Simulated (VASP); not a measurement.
# K15Se8 (a cell with a defect) in VASP: single point with PBE

Aim: the single point of K15Se8 (a cell with a defect) with PBE.

Everything below comes from runs of VASP 6.6.1. Logs are shortened: lines on timing, memory, paths and dates and some standing lists are left out, and cuts for length are marked.

**1. The cell of the first run**

The cell holds a defect, 23 atoms: a = 10.953 Å, b = 10.953 Å, c = 10.953 Å, α = 60.00°, β = 60.00°, γ = 60.00°.

**2. Single point, PBE (atoms taken out, then relaxed in part)**

Contents of INCAR:

```
  PREC = Accurate
  ENCUT = 400
  EDIFF = 1E-6
  ISMEAR = 0
  SIGMA = 0.05
  LREAL = False
  LASPH = True
  NELM = 120
  ALGO = Normal
  ISIF = 2
  LWAVE = False
  LCHARG = False
  GGA = PE
  NBANDS = 108
  NELECT = 184.0
  GGA_COMPAT = False
```

Contents of KPOINTS:

```
Automatic mesh
0
Gamma
  4 4 4
```

Contents of POSCAR:

```
K15Se8
1.0
    7.7449545840      0.0000000000     -7.7449545840
    0.0000000000      7.7449545840     -7.7449545840
    7.7449545840      7.7449545840      0.0000000000
K Se
15 8
Direct
    0.3750000000      0.3750000000      0.8750000000
    0.3585873162      0.8914126838      0.3914126838
    0.3585873162      0.8914126838      0.8585873162
    0.8914126838      0.3585873162      0.3914126838
    0.8914126838      0.3585873162      0.8585873162
    0.8750000000      0.8750000000      0.3750000000
    0.8914126838      0.8914126838      0.8585873162
    0.1226769559      0.1226769559      0.1273230441
    0.3585873162      0.3585873162      0.3914126838
    0.1226769559      0.6273230441      0.1273230441
    0.1226769559      0.6273230441      0.6226769559
    0.6273230441      0.1226769559      0.1273230441
    0.6273230441      0.1226769559      0.6226769559
    0.6250000000      0.6250000000      0.1250000000
    0.6273230441      0.6273230441      0.6226769559
    0.4996267358      0.0011197927     -0.0003732642
    0.5129397854     -0.0043132618      0.4956867382
    0.4996267358      0.4996267358     -0.0003732642
    0.4996267358      0.4996267358      0.5011197927
    0.9956867382     -0.0043132618      0.0129397854
    0.9956867382     -0.0043132618      0.4956867382
    1.0011197927      0.4996267358     -0.0003732642
    0.9956867382      0.5129397854      0.4956867382
```

Potentials or basis: VASP PAW PBE potentials, release 64 (K_sv, Se).

On the command line:

```sh
$ cat potpaw_PBE.64/K_sv/POTCAR potpaw_PBE.64/Se/POTCAR > POTCAR
$ mpirun -np 1 vasp_std > vasp.out
```

OUTCAR:

```text
PREC = Accurate
   ENCUT = 400
   EDIFF = 1E-6
   ISMEAR = 0
   LREAL = False
   LASPH = True
   NELM = 120
   ISIF = 2
   GGA = PE
   NELECT = 184.0

 ion  position               nearest neighbor table
   1  0.375  0.375  0.875-
   2  0.359  0.891  0.391-  21 3.26  17 3.26
   3  0.359  0.891  0.859-  17 3.26  20 3.26
   4  0.891  0.359  0.391-  21 3.26  23 3.26
   5  0.891  0.359  0.859-  20 3.26  23 3.26
   6  0.875  0.875  0.375-  17 3.24  20 3.24  21 3.24  23 3.24
   7  0.891  0.891  0.859-  21 3.26  20 3.26
   8  0.123  0.123  0.127-  20 3.30  21 3.30
   9  0.359  0.359  0.391-  17 3.26  23 3.26
  10  0.123  0.627  0.127-  20 3.30  23 3.30
  11  0.123  0.627  0.623-  21 3.30  23 3.30
  12  0.627  0.123  0.127-  17 3.30  20 3.30
  13  0.627  0.123  0.623-  17 3.30  21 3.30
  14  0.625  0.625  0.125-
  15  0.627  0.627  0.623-  17 3.30  23 3.30
  16  0.500  0.001  1.000-
  17  0.513  0.996  0.496-   6 3.24   3 3.26   9 3.26   2 3.26  12 3.30  13 3.30  15 3.30
  18  0.500  0.500  1.000-
  19  0.500  0.500  0.501-
  20  0.996  0.996  0.013-   6 3.24   5 3.26   3 3.26   7 3.26   8 3.30  10 3.30  12 3.30
  21  0.996  0.996  0.496-   6 3.24   4 3.26   2 3.26   7 3.26   8 3.30  11 3.30  13 3.30
  22  0.001  0.500  1.000-
  23  0.996  0.513  0.496-   6 3.24   5 3.26   9 3.26   4 3.26  10 3.30  11 3.30  15 3.30

  LATTYP: Found a face centered cubic cell.
 ALAT       =    15.4899091680

  Lattice vectors:

 A1 = (   7.7449545840,   0.0000000000,  -7.7449545840)
 A2 = (   0.0000000000,   7.7449545840,  -7.7449545840)
 A3 = (   7.7449545840,   7.7449545840,   0.0000000000)

Analysis of symmetry for initial positions (statically):
=====================================================================
 Subroutine PRICEL returns:
 Original cell was already a primitive cell.

 Routine SETGRP: Setting up the symmetry group for a
 face centered cubic supercell.

 Subroutine GETGRP returns: Found 24 space group operations
 (whereof  6 operations were pure point group operations)
 out of a pool of 48 trial point group operations.

The static configuration has the point symmetry C_3v.
 The point group associated with its full space group is T_d .

Analysis of symmetry for dynamics (positions and initial velocities):
=====================================================================
 Subroutine PRICEL returns:
 Original cell was already a primitive cell.

 Routine SETGRP: Setting up the symmetry group for a
 face centered cubic supercell.

 Subroutine GETGRP returns: Found 24 space group operations
 (whereof  6 operations were pure point group operations)
 out of a pool of 48 trial point group operations.

The dynamic configuration has the point symmetry C_3v.
 The point group associated with its full space group is T_d .

 Subroutine INISYM returns: Found 24 space group operations
 (whereof  6 operations are pure point group operations),
 and found     1 'primitive' translations

----------------------------------------------------------------------------------------

                                     Primitive cell

  volume of cell :     929.1517

  direct lattice vectors                    reciprocal lattice vectors
     7.744954584  0.000000000 -7.744954584     0.064558158 -0.064558158 -0.064558158
     0.000000000  7.744954584 -7.744954584    -0.064558158  0.064558158 -0.064558158
     7.744954584  7.744954584  0.000000000     0.064558158  0.064558158  0.064558158

  length of vectors
    10.953019813 10.953019813 10.953019813     0.111818009  0.111818009  0.111818009

  position of ions in fractional coordinates (direct lattice)
     0.375000000  0.375000000  0.875000000
     0.358587316  0.891412684  0.391412684
     0.358587316  0.891412684  0.858587316
     0.891412684  0.358587316  0.391412684
     0.891412684  0.358587316  0.858587316
     0.875000000  0.875000000  0.375000000
[... 15 lines left out ...]
     0.001119793  0.499626736  0.999626736
     0.995686738  0.512939785  0.495686738

  ion indices of the primitive-cell ions
   primitive index   ion index
                 1           1
                 2           2
                 3           3
                 4           4
                 5           5
                 6           6
[... 15 lines left out ...]
                22          22
                23          23

----------------------------------------------------------------------------------------

 KPOINTS: Automatic mesh

Automatic generation of k-mesh.
 Grid dimensions read from file:
 generate k-points for:    4    4    4

 Generating k-lattice:

  Cartesian coordinates                     Fractional coordinates (reciprocal lattice)
     0.016139539 -0.016139539 -0.016139539     0.250000000  0.000000000  0.000000000
    -0.016139539  0.016139539 -0.016139539     0.000000000  0.250000000  0.000000000
     0.016139539  0.016139539  0.016139539     0.000000000  0.000000000  0.250000000

  Length of vectors
     0.027954502  0.027954502  0.027954502

  Shift w.r.t. Gamma in fractional coordinates (k-lattice)
     0.000000000  0.000000000  0.000000000

 Subroutine IBZKPT returns following result:
 ===========================================

 Found      8 irreducible k-points:

 Following reciprocal coordinates:
            Coordinates               Weight
  0.000000  0.000000  0.000000      1.000000
  0.250000  0.000000  0.000000      8.000000
  0.500000  0.000000  0.000000      4.000000
  0.250000  0.250000  0.000000      6.000000
  0.500000  0.250000  0.000000     24.000000
 -0.250000  0.250000  0.000000     12.000000
  0.500000  0.500000  0.000000      3.000000
 -0.250000  0.500000  0.250000      6.000000
   k-points           NKPTS =      8   k-points in BZ     NKDIM =      8   number of bands    NBANDS=    108
   number of dos      NEDOS =    301   number of ions     NIONS =     23
   total plane-waves  NPLWV = 373248
   dimension x,y,z NGX =    72 NGY =   72 NGZ =   72
   dimension x,y,z NGXF=   144 NGYF=  144 NGZF=  144
   ions per type =              15   8
   NGX,Y,Z   is equivalent  to a cutoff of  10.93, 10.93, 10.93 a.u.
   NGXF,Y,Z  is equivalent  to a cutoff of  21.86, 21.86, 21.86 a.u.
 SYSTEM =  unknown system
   PREC   = accura    normal or accurate (medium, high low for compatibility)
   ISTART =      0    job   : 0-new  1-cont  2-samecut
   ICHARG =      2    charge: 1-file 2-atom 10-const
   ISPIN  =      1    spin polarized calculation?
   LNONCOLLINEAR =      F non collinear calculations
   LSORBIT =      F    spin-orbit coupling
   LASPH  =      T    aspherical Exc in radial PAW
   ENCUT  =  400.0 eV  29.40 Ry    5.42 a.u.  17.86 17.86 17.86*2*pi/ulx,y,z
   NELM   =    120;   NELMIN=  2; NELMDL= -5     # of ELM steps
   EDIFF  = 0.1E-05   stopping-criterion for ELM
   LREAL  =      F    real-space projection
   EDIFFG = 0.1E-04   stopping-criterion for IOM
   NSW    =      0    number of steps for IOM
   IBRION =     -1    ionic relax: 0-MD 1-quasi-New 2-CG
   NFREE  =      0    steps in history (QN), initial steepest desc. (CG)
   ISIF   =      2    stress and relaxation
   ISYM   =      2    0-nonsym 1-usesym 2-fastsym
   POTIM  = 0.5000    time-step for ionic-motion
   TEBEG  =    0.0;   TEEND  =   0.0 temperature during run
   PSTRESS=    0.0 pullay stress
   NELECT =     184.0000    total number of electrons
   NUPDOWN=      -1.0000    fix difference up-down
   EMIN   =  10.00;   EMAX   =-10.00  energy-range for DOS
   EFERMI =   0.00;   METHOD = LEGACY
   ISMEAR =     0;   SIGMA  =   0.05  broadening in eV -4-tet -1-fermi 0-gaus
   EFERMI_NEDOS =   21; number of points for ismear=-14 and -15
   IALGO  =     38    algorithm
   IMIX   =      4    mixing-type and parameters
     AMIX     =   0.40;   BMIX     =  1.00
     AMIX_MAG =   1.60;   BMIX_MAG =  1.00
  volume/ion in A,a.u.               =      40.40       272.62
  Fermi-wavevector in a.u.,A,eV,Ry     =   0.954227  1.803228 12.388785  0.910550
  Thomas-Fermi vector in A             =   2.082955
   LORBIT       =      0    0 simple, 1 ext, 2 COOP (PROOUT), +10 PAW based schemes
   GGA     = PE    functional components
   LHFCALC =     F    Hartree Fock is set to
   AEXX    =    0.0000 exact exchange contribution
   IVDW    =     0    specifies the selected vdW correction
   LEPSILON=     F    determine dielectric tensor
   LRPA    =     F    only Hartree local field effects (RPA)
 non-spin polarized calculation
 Gauss-broadening in eV      SIGMA  =   0.05
  energy-cutoff  :      400.00
  volume of cell :      929.15
 maximum number of plane-waves:     16942
   NGX = 35   NGY = 35   NGZ = 35

 number of electron     184.0000004 magnetization

 Free energy of the ion-electron system (eV)
  ---------------------------------------------------
  ext. energy  EPLUGINS =         0.00000000
  ---------------------------------------------------
  free energy    TOTEN  =       -68.44592628 eV

  energy without entropy =      -68.44592628  energy(sigma->0) =      -68.44592628

 E-fermi :  -0.4903     XC(G=0):  -6.9230

 val. band max:       -0.7244862572   @ k =   0.0000   0.0000   0.0000
 cond. band min:       1.2052234550   @ k =   0.0000   0.0000   0.0000
 fundamental gap:      1.9297097122
 Fermi energy:        -0.4903317789

 k-point     1 :       0.0000    0.0000    0.0000
  band No.  band energies     occupation
      1     -30.3538      2.00000
      2     -30.3394      2.00000
      3     -30.3346      2.00000
      4     -30.3346      2.00000
      5     -30.3330      2.00000
      6     -30.3330      2.00000
[... 96 lines left out ...]
    103       3.7874      0.00000
    104       3.7874      0.00000

 k-point     2 :       0.2500    0.0000    0.0000
  band No.  band energies     occupation
      1     -30.3537      2.00000
      2     -30.3387      2.00000
      3     -30.3344      2.00000
      4     -30.3344      2.00000
      5     -30.3342      2.00000
      6     -30.3333      2.00000
[... 96 lines left out ...]
    103       3.8432      0.00000
    104       4.0972      0.00000

 k-point     3 :       0.5000    0.0000    0.0000
  band No.  band energies     occupation
      1     -30.3535      2.00000
      2     -30.3370      2.00000
      3     -30.3365      2.00000
      4     -30.3339      2.00000
      5     -30.3339      2.00000
      6     -30.3337      2.00000
[... 96 lines left out ...]
    103       4.1291      0.00000
    104       4.1963      0.00000

 k-point     4 :       0.2500    0.2500    0.0000
  band No.  band energies     occupation
      1     -30.3536      2.00000
      2     -30.3385      2.00000
      3     -30.3351      2.00000
      4     -30.3340      2.00000
      5     -30.3340      2.00000
      6     -30.3337      2.00000
[... 96 lines left out ...]
    103       3.9168      0.00000
    104       3.9415      0.00000

 k-point     5 :       0.5000    0.2500    0.0000
  band No.  band energies     occupation
      1     -30.3535      2.00000
      2     -30.3372      2.00000
      3     -30.3357      2.00000
      4     -30.3353      2.00000
      5     -30.3346      2.00000
      6     -30.3331      2.00000
[... 96 lines left out ...]
    103       4.0479      0.00000
    104       4.0993      0.00000

 k-point     6 :      -0.2500    0.2500    0.0000
  band No.  band energies     occupation
      1     -30.3535      2.00000
      2     -30.3377      2.00000
      3     -30.3351      2.00000
      4     -30.3348      2.00000
      5     -30.3347      2.00000
      6     -30.3335      2.00000
[... 96 lines left out ...]
    103       4.0458      0.00000
    104       4.1225      0.00000

 k-point     7 :       0.5000    0.5000    0.0000
  band No.  band energies     occupation
      1     -30.3534      2.00000
      2     -30.3370      2.00000
      3     -30.3363      2.00000
      4     -30.3349      2.00000
      5     -30.3349      2.00000
      6     -30.3331      2.00000
[... 96 lines left out ...]
    103       3.9828      0.00000
    104       3.9875      0.00000

 k-point     8 :      -0.2500    0.5000    0.2500
  band No.  band energies     occupation
      1     -30.3534      2.00000
      2     -30.3361      2.00000
      3     -30.3359      2.00000
      4     -30.3358      2.00000
      5     -30.3354      2.00000
      6     -30.3329      2.00000
[... 96 lines left out ...]
    103       4.0527      0.00000
    104       4.1229      0.00000
 [bands above 104 left out]

------------------------ aborting loop because EDIFF is reached ----------------------------------------

  FORCE on cell =-STRESS in cart. coord.  units (eV):
  Direction    XX          YY          ZZ          XY          YZ          ZX
  --------------------------------------------------------------------------------------
  -------------------------------------------------------------------------------------
  Total        3.1150570      3.1150570      3.1150570      0.0000000     -0.0000000      0.0000000
  in kB        5.3714304      5.3714304      5.3714304      0.0000000     -0.0000000      0.0000000
  external PRESSURE =       5.3714304 kB  Pullay stress =       0.0000000 kB

 VOLUME and BASIS-vectors are now :
 -----------------------------------------------------------------------------
  energy-cutoff  :      400.00
  volume of cell :      929.15
      direct lattice vectors                 reciprocal lattice vectors
     7.744954584  0.000000000 -7.744954584     0.064558158 -0.064558158 -0.064558158
     0.000000000  7.744954584 -7.744954584    -0.064558158  0.064558158 -0.064558158
     7.744954584  7.744954584  0.000000000     0.064558158  0.064558158  0.064558158

 POSITION                                       TOTAL-FORCE (eV/Angst)
 -----------------------------------------------------------------------------------
      9.68119      9.68119     -5.80872         0.000000      0.000000     -0.000000
      5.80872      9.93542     -9.68119         0.000000     -0.008442     -0.000000
      9.42696     13.55367     -9.68119         0.008442      0.000000     -0.000000
      9.93542      5.80872     -9.68119        -0.008442      0.000000     -0.000000
     13.55367      9.42696     -9.68119         0.000000      0.008442     -0.000000
      9.68119      9.68119    -13.55367         0.000000      0.000000     -0.000000
[... 15 lines left out ...]
      7.75074     11.61165     -3.87826         0.008765     -0.008765     -0.008765
     11.55062      7.81177    -11.68424        -0.005864      0.005864     -0.005864
 -----------------------------------------------------------------------------------
    total drift:                               -0.000001     -0.000001      0.000001

  FREE ENERGIE OF THE ION-ELECTRON SYSTEM (eV)
  ---------------------------------------------------
  free  energy   TOTEN  =       -68.4459262777 eV

  energy  without entropy=      -68.4459262777  energy(sigma->0) =      -68.44592628
```

Run time: 15 min. Hardware: 1 thread of Intel Xeon Platinum 8375C at 2.90GHz (Ice Lake), shared host; peak memory 0.9 GiB.

Results:

* Free energy: -68.4459 eV
* Largest force: 0.015 eV/Å

Forces on the atoms (eV/Å):
```
K    0.000  0.000  0.000
K    0.000 -0.008  0.000
K    0.008  0.000  0.000
K   -0.008  0.000  0.000
K    0.000  0.008  0.000
K    0.000  0.000  0.000
K    0.000  0.000  0.008
K    0.000  0.000 -0.007
K    0.000  0.000 -0.008
K    0.000 -0.007  0.000
K    0.007  0.000  0.000
K   -0.007  0.000  0.000
K    0.000  0.007  0.000
K    0.000  0.000  0.000
K    0.000  0.000  0.007
Se  -0.009  0.009 -0.009
Se   0.006 -0.006 -0.006
Se  -0.009 -0.009  0.009
Se   0.009  0.009  0.009
Se   0.006  0.006  0.006
Se  -0.006 -0.006  0.006
Se   0.009 -0.009 -0.009
Se  -0.006  0.006 -0.006
```

Levels at points of the mesh, in eV from the Fermi level:
```tsv
k point	band 90	band 91	band 92	band 93	band 94	band 95
(0.00, 0.00, 0.00)	-0.23	-0.23	-0.23	1.70	3.00	3.00
(0.50, 0.00, 0.00)	-0.35	-0.25	-0.25	2.67	2.79	3.36
(0.50, 0.50, 0.00)	-0.40	-0.25	-0.25	2.97	3.01	3.25
```

Caveat: the cell carries a net charge on a neutralising background, which shifts energy and pressure; the cell differs from its parent crystal (atoms taken out, then relaxed in part); the cell is charged against a uniform background, so pressure and absolute levels hang on convention.
